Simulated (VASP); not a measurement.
Crystal: CsGeI3.

```xyz
5
Lattice="4.2086 2.4298 3.5616 -4.2086 2.4298 3.5616 0.0000 -4.8597 3.5616" Properties=species:S:1:pos:R:3 pbc="T T T"
I    -2.0698    1.1950    7.1681
I     0.0000   -2.3901    7.1681
I     2.0698    1.1950    7.1681
Cs    0.0000    0.0000    0.1068
Ge    0.0000    0.0000    5.7637
```

* Program: VASP 6.6.1
* Task: relaxation of cell and atoms
* Functional: PBE
* Potentials or basis: VASP PAW PBE potentials, release 64 (I, Cs_sv, Ge_d)
* Cutoff: 600 eV
* k mesh: 3 × 3 × 3
* Occupations: fermi-dirac, width 0.1 eV
* Spin: no spin polarisation

At the start: pressure 0.3 GPa; volume 43.71 Å³/atom.

How do energy, volume and symmetry change on relaxing?

Over 13 steps the energy falls by 4.7 meV/atom and the volume is 42.56 Å³/atom (-2.6 %); space group R3m (No. 160, to 0.05 Å).

Step by step:
```csv
step,energy change (eV),largest force (eV/Å),pressure (GPa),volume (Å³)
1,0.0000,0.2798,0.30,218.53
2,-0.0089,0.1494,-0.02,221.15
3,-0.0098,0.0937,-0.17,222.42
4,-0.0123,0.0887,-0.15,221.31
5,-0.0180,0.0769,-0.05,218.01
6,-0.0198,0.0772,0.23,211.49
7,-0.0207,0.0774,0.11,213.93
8,-0.0222,0.0320,-0.05,214.70
9,-0.0222,0.0329,-0.05,214.73
10,-0.0229,0.0262,-0.02,213.97
11,-0.0235,0.0113,0.06,212.31
12,-0.0237,0.0082,-0.05,213.05
13,-0.0237,0.0087,0.02,212.80
```

Final structure:
```xyz
5
Lattice="4.2144 2.4332 3.4587 -4.2144 2.4332 3.4587 0.0000 -4.8663 3.4587" Properties=species:S:1:pos:R:3 pbc="T T T"
I     2.1123   -1.2196    3.5539
I     0.0000    2.4391    3.5539
I    -2.1123   -1.2196    3.5539
Cs    0.0000    0.0000    0.1051
Ge    0.0000    0.0000    5.4412
```

Time and hardware: the PBE cell relaxation behind this (5 atoms in its input) took 2.5 min on one MPI rank of Intel Xeon 6975P-C (Granite Rapids). Launch command: `mpirun -np 1 vasp_std > vasp.out`. The host was shared, so the time is rough.
